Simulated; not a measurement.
# CuF2 (P4/mmm): reference runs

Aim: a first look at CuF2 with PBEsol, on the cell as given and on a disturbed one.

All numbers are computed with an electronic-structure code; they aren't measurements. Logs are shortened: lines on timing, memory, paths and dates and some standing lists are left out, and cuts for length are marked.

## Step 1: Starting point

The structure is tetragonal, space group P4/mmm (No. 123). Conventional cell: a = 3.747 Å, b = 3.747 Å, c = 3.607 Å, α = 90.00°, β = 90.00°, γ = 90.00°. Cu (site symmetry 4/mmm) has 4 F at 1.87 Å as nearest neighbours. F (site symmetry mmm) has 2 Cu at 1.87 Å as nearest neighbours.

The cell comes from a database or a generator and needn't be the stable form of this composition.

## Step 2: Single point, PBEsol

input.yaml reads:

```yaml
crystal:
  lattice:
    - [3.747011, 0.0, 0.0]
    - [0.0, 3.747011, 0.0]
    - [0.0, 0.0, 3.607305]
  atoms:
    - { symbol: Cu, position: [0.0, 0.0, 0.0] }
    - { symbol: F, position: [0.0, 0.5, 0.0] }
    - { symbol: F, position: [0.5, 0.0, 0.0] }
hamiltonian:
  xc: pbesol
  pseudopotentials: { kind: paw }
kpoints:
  mp_grid: { grid: [7, 7, 7] }
scf:
  occupations: { method: fermi_dirac, width: 0.05 }
output:
  forces: true
  stress: true
  eigenvalues: true
```

Potentials or basis: built-in PAW.

Run with:

```bash
$ dft run input.yaml --threads 2 --pin off --max-ram 5632MiB --backend cpu --events-out ev --progress --plain --runs-dir out
```

Log:

```text
Warning: RAYON_NUM_THREADS=2 ignored (pool sized by the plan → 2); use --threads N
Engine: dft, x86_64-unknown-linux-gnu
Pseudopotentials: kind: paw
Pseudopotential: Cu, paw, valence charge 19, recommended cutoff 420 eV (normal), Cu.paw
Pseudopotential: F, paw, valence charge 7, recommended cutoff 420 eV (normal), F.paw
Functional definition: PBEsol
  exchange = pbesol_x
  correlation = pbesol_c
Crystal: 3 atoms, lattice volume = 50.647 Å³
Basis set: ecut = 420 eV, 989 PW (Γ), exchange–correlation on 54×54×50 points (8 copies of the dense FFT grid, shifted against one another)
Bands: 21, of which v1, the nominal top of the filled ones, is band 17 counted from 1 (16 counted from 0)
Symmetry: 16 space group operations
Space group: P4/mmm (ITA 123), of the structure as read, at distance tolerance 3.7e-5 Å
k-points: 40 of 343
Non-local potential: Cu, projectors of the file, l = 0: 3, l = 1: 2, l = 2: 3, l = 3: 1
Non-local potential: F, projectors of the file, l = 0: 2, l = 1: 2, l = 2: 1
PAW form: soft (Blöchl's): semilocal exchange-correlation on the pseudo side does not see the compensation charge
PAW frozen core: Cu, regenerated for the run's functional, and the local potential with it (the file was generated under x = pbe(κ = 0.804, μ = 0.2195149727645171), c = pbe(β = 0.06672455060314922))
PAW frozen core: F, regenerated for the run's functional, and the local potential with it (the file was generated under x = pbe(κ = 0.804, μ = 0.2195149727645171), c = pbe(β = 0.06672455060314922))
PAW one-centre angular grid: Cu, 590 points (default); XC on 64 Gauss nodes
PAW one-centre angular grid: F, 110 points (default); XC on 64 Gauss nodes
Initial density: superposition of atomic densities (neutral atoms: chi_scale 0, normalization atom), corrected by the library's trained network
Initial wavefunctions: pseudopotential atomic-orbital guess
Functional: x = pbesol(κ = 0.804, μ = 0.12345679012345678), c = pbesol(β = 0.046)
SCF iter   1: F=—  HF=-8188.082349 eV  |F-HF|=—  |Δ(HF+E_count)|=         —  Δρ=1.31e-2  dr2=4.73e-2  ethr=1.77e-3  ⟨swp⟩=5.7  Hψ=3951  notcnv=0
preconditioner: auto → LDOS  [insulator: Δε(μ)=0.192 eV  Ē_g=14.507 eV  σ=0.050 eV  W_gap=0.74  n_scr=18 (ndim 8)  ℏωp=26.1 eV  f_vac=0.387  D(μ)=0.88/eV (n_scr^D=6)  ε∞_Penn≈4.2  β→1.0]
SCF iter   2: F=—  HF=-8188.107152 eV  |F-HF|=—  |Δ(HF+E_count)|=   2.48e-2  Δρ=1.99e-2  dr2=1.05e-1  ethr=1.43e-4  ⟨swp⟩=2.8  Hψ=2041  notcnv=0  defer=4
SCF iter   3: F=—  HF=-8188.068557 eV  |F-HF|=—  |Δ(HF+E_count)|=   3.86e-2  Δρ=2.41e-3  dr2=1.43e-3  ethr=1.43e-4  ⟨swp⟩=2.4  Hψ=1663  notcnv=0  defer=4
SCF iter   4: F=—  HF=-8188.068190 eV  |F-HF|=—  |Δ(HF+E_count)|=   3.67e-4  Δρ=3.73e-4  dr2=4.42e-5  ethr=4.33e-6  ⟨swp⟩=2.0  Hψ=1657  notcnv=0  defer=4
SCF iter   5: F=—  HF=-8188.068267 eV  |F-HF|=—  |Δ(HF+E_count)|=   7.62e-5  Δρ=7.20e-5  dr2=1.62e-6  ethr=1.34e-7  ⟨swp⟩=2.4  Hψ=1303  notcnv=0  defer=4
SCF iter   6: F=-8188.068267 eV  HF=-8188.068267 eV  |F-HF|=1.93e-8  |Δ(HF+E_count)|=   3.81e-7  Δρ=1.03e-5  dr2=3.36e-8  ethr=3.03e-10  ⟨swp⟩=3.9  Hψ=3480  notcnv=0
SCF 1 converged in 6 iterations: F = -8188.068267 eV  dr2 = 3.36e-8
SCF converged after 6 iterations
Free energy (F): -8188.068267 eV
Harris-Foulkes:  -8188.068267 eV  (|F-HF|=1.93e-8)
Internal energy: -8188.060036 eV  (E = F + TS)
E sigma→0 (E₀):  -8188.064151 eV
Entropy (-TS):   -0.008231 eV (-2.744 meV/atom)
Fermi energy:    1.557146 eV
--- Per-component energies (eV) ---
  E_band       = -731.144221
  E_kinetic    = 704.739387
  E_local      = -7695.244873  (includes V_loc(G=0)·N_el)
  E_nonlocal   = 541.327649
  E_hartree    = 3304.524476
  E_xc         = -242.180949
  E_vxc        = -312.696138  (∫ρ·V_xc dr)
  E_paw        = -2012.459681  (= ΣΔE_a)
  E_vpaw       = -578.308530  (= ΣTr[D̂ρ^β])
  E_aug_tail   = 0.004234  (compensation charges beyond the density's cutoff)
  E_ewald      = -2789.061366
  E_core_change = 0.291087  (= ΣΔE_core)
  E_smearing   = -0.008231  (= −TS)
  E_closure    = -0.000000  (closes the sum)
  Σ components = -8188.068267   (vs F -8188.068267, Δ=0.00e0)
--- Forces (eV/Å), atoms counted from 1 ---
  atom   1  Cu     0.00000000    -0.00000000     0.00000000
  atom   2  F     -0.00000000     0.00000000     0.00000000
  atom   3  F     -0.00000000     0.00000000     0.00000000
  max |Σ_I F_I| component: 6.31e-29 eV/Å
--- Stress (GPa, compression-positive) ---
       -4.621615       0.000000       0.000000
        0.000000      -4.621615       0.000000
        0.000000       0.000000      -0.003587
  P = ⅓ Tr σ = -3.0823 GPa (-30.823 kbar)
--- Band table (eV; the first three rows and the last of 40) ---
  k-point 0: bands = ["-109.9541", "-67.7147", "-67.7147", "-67.0089", "-20.7720", "-20.0606", "-3.4501", "-3.4501", "-1.6712", "-0.8212", "-0.7330", "-0.7330", "-0.3728", "-0.0540", "0.0411", "0.0411", "0.0931", "4.7816", "12.4322", "14.6522", "15.7207"]
  k-point 1: bands = ["-109.9541", "-67.7147", "-67.7147", "-67.0090", "-20.7666", "-20.0578", "-3.4395", "-3.4395", "-1.8259", "-0.8645", "-0.7288", "-0.7288", "-0.3715", "0.0269", "0.0269", "0.0471", "0.0934", "5.0585", "12.2491", "13.4146", "15.7924"]
  k-point 2: bands = ["-109.9541", "-67.7147", "-67.7147", "-67.0092", "-20.7542", "-20.0514", "-3.4153", "-3.4153", "-2.1196", "-0.9580", "-0.7192", "-0.7192", "-0.3686", "-0.0053", "-0.0053", "0.0938", "0.2296", "5.8464", "10.5349", "13.7006", "15.9804"]
  k-point 39: bands = ["-109.9541", "-67.7152", "-67.7152", "-67.0093", "-20.2505", "-20.2144", "-5.3238", "-4.4806", "-3.2514", "-2.2790", "-2.2354", "-0.0648", "0.6756", "0.9659", "0.9840", "1.0120", "3.1187", "7.6021", "12.2437", "12.5447", "13.8809"]
```

Run time: 1.3 s. Hardware: 2 threads of AMD EPYC 7R13 (Zen 3), shared host; peak memory 0.38 GiB.

What came out:

- Free energy: -8188.0683 eV
- Pressure: -3.1 GPa
- Band gap on the k mesh: none (metal or under the smearing width)

Stress tensor (GPa, compression positive):
```
-4.62  0.00  0.00
 0.00 -4.62  0.00
 0.00  0.00  0.00
```

Levels at points of the mesh, in eV from the Fermi level:
| k point | band 13 | band 14 | band 15 | band 16 | band 17 | band 18 | band 19 | band 20 | band 21 |
| --- | --- | --- | --- | --- | --- | --- | --- | --- | --- |
| (0.00, 0.00, 0.00) | -1.93 | -1.61 | -1.52 | -1.52 | -1.46 | 3.22 | 10.88 | 13.10 | 14.16 |

Caveat: the pressure holds a Pulay correction of +0.6 GPa for the finite cutoff; an odd number of electrons without spin polarisation forces a metal; a magnetic or distorted state may lie lower; the run has no spin polarisation; semilocal functionals often make such compounds metallic where correlation or magnetic order opens a gap, which also shifts bond lengths; the PAW data sets come from PBE, with cores solved anew for the run's functional, which leaves a small shift of forces and pressure. With open d or f shells a metallic result of PBEsol can be an artefact of self-interaction; +U or a hybrid may open a gap.

## Step 3: Single point, PBEsol (atoms moved at random, drawn with an rms of 0.05 Å)

Changes to input.yaml since step 2:

```diff
@@ -6,5 +6,5 @@
   atoms:
-    - { symbol: Cu, position: [0.0, 0.0, 0.0] }
-    - { symbol: F, position: [0.0, 0.5, 0.0] }
-    - { symbol: F, position: [0.5, 0.0, 0.0] }
+    - { symbol: Cu, position: [-0.004655, -0.018615, 0.005823] }
+    - { symbol: F, position: [-0.001676, 0.498417, -0.012772] }
+    - { symbol: F, position: [0.497893, -0.022542, 0.000386] }
 hamiltonian:
```

Potentials or basis: built-in PAW.

Run with:

```bash
$ dft run input.yaml --threads 2 --pin off --max-ram 5632MiB --backend cpu --events-out ev --progress --plain --runs-dir out
```

It took 7.3 s on 2 threads of AMD EPYC 7R13 (Zen 3), shared host; peak memory 0.5 GiB.

It converged, with:

```
Free energy            : -8188.0284 eV
Pressure               : -2.6 GPa
Largest force          : 1.147 eV/Å
Band gap on the k mesh : none (metal or under the smearing width)
```

Forces in eV/Å, atoms in the order of the input:
```
Cu   0.156  0.991 -0.081
F   -0.012 -1.146  0.034
F   -0.144  0.155  0.047
```

Stress tensor (GPa, compression positive):
```
-4.44 -0.02  0.01
-0.02 -3.41  0.23
 0.01  0.23 -0.03
```

Levels at points of the mesh, in eV from the Fermi level:
```
           k point  band 15  band 16  band 17  band 18  band 19  band 20
(0.00, 0.00, 0.00)    -1.53    -1.48    -1.43     3.19    10.85    13.06
```

Caveat: the pressure holds a Pulay correction of +0.6 GPa for the finite cutoff; an odd number of electrons without spin polarisation forces a metal; a magnetic or distorted state may lie lower; the run has no spin polarisation; semilocal functionals often make such compounds metallic where correlation or magnetic order opens a gap, which also shifts bond lengths; the PAW data sets come from PBE, with cores solved anew for the run's functional, which leaves a small shift of forces and pressure.
